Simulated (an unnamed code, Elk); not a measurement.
## Core levels of InSb

```yaml
crystal:
  lattice:
    - [2.91900, 0.00000, 0.00000]
    - [0.00000, 5.61800, 0.00000]
    - [0.00000, 0.00000, 3.06600]
  atoms:
    - { symbol: In, position: [0.00000, 0.00000, 0.00000] }
    - { symbol: Sb, position: [0.00000, 0.50000, 0.75000] }
```

Atom numbers follow the list: In1, Sb2.

The cell comes from COD entry 1540804, which wasn't checked; take it as a given geometry. Its inner coordinates are ideal values, not refined ones.

All numbers below come from Elk 11.2.3 with local patches, DFT, PBE, all-electron APW+lo, Dirac cores, scalar-relativistic bands.

Settings: a Γ-centred 10×5×9 k mesh, Fermi–Dirac smearing of 0.0272 eV, R·Kmax = 8 on the mean sphere radius, lmax = 10, no spin polarisation; the unnamed code's LAPW agrees with Elk's plain run of this crystal in finding no gap (where the two part, Elk's levels and gaps are left out).

Levels are Kohn–Sham eigenvalues in eV below the Fermi level. Cores are solved by the Dirac equation on point nuclei, without Breit or QED terms; the bands are scalar-relativistic. These are initial-state values: measured binding energies are usually larger (except deep s levels of the heaviest atoms), while splittings and shifts carry over better.

In1 (sphere radius 2.54 bohr, 47.29 e inside): 1s 27733.3, 2s 4148.0, 2p1/2 3867.9, 2p3/2 3657.1, 3s 783.94, 3p1/2 670.92, 3p3/2 632.83, 3d3/2 433.01, 3d5/2 425.21, 4s 115.54
Sb2 (sphere radius 2.54 bohr, 48.89 e inside): 1s 30280.9, 2s 4602.7, 2p1/2 4305.6, 2p3/2 4053.8, 3s 898.89, 3p1/2 777.48, 3p3/2 731.01, 3d3/2 516.71, 3d5/2 507.05, 4s 144.34, 4p1/2 103.30, 4p3/2 94.71

What are the spin–orbit splittings of the core shells of In1?

2p 210.8 eV, 3p 38.1 eV, 3d 7.8 eV.

Shifts from these values (positive: deeper below the Fermi level) under changes of the run:

```
                 change  In1 1s (eV)  In1 4s (eV)  Sb2 1s (eV)  Sb2 4p3/2 (eV)
  volume scaled by 1.06        -0.05        -0.07        -0.08           -0.11
  volume scaled by 0.97        +0.02        +0.04        +0.05           +0.06
      functional PBEsol            ?        -0.21       -15.65           -0.21
      functional revPBE        +1.14        +0.06        +1.20           +0.07
volume scaled by 0.9405        +0.05        +0.08        +0.09               ?
  volume scaled by 1.03        -0.02        -0.04        -0.04           -0.06
```

Fill in "Sb2 4p3/2 (eV)" for the row "volume scaled by 0.9405".

+0.13.

Fill in "In1 1s (eV)" for the row "functional PBEsol".

-14.91.

Wall time with 2 atoms in the input: unnamed code, 2.2 min, on one thread of Arm Neoverse N1 (where recorded). Some hosts were shared with other jobs. The unnamed code was a development build.
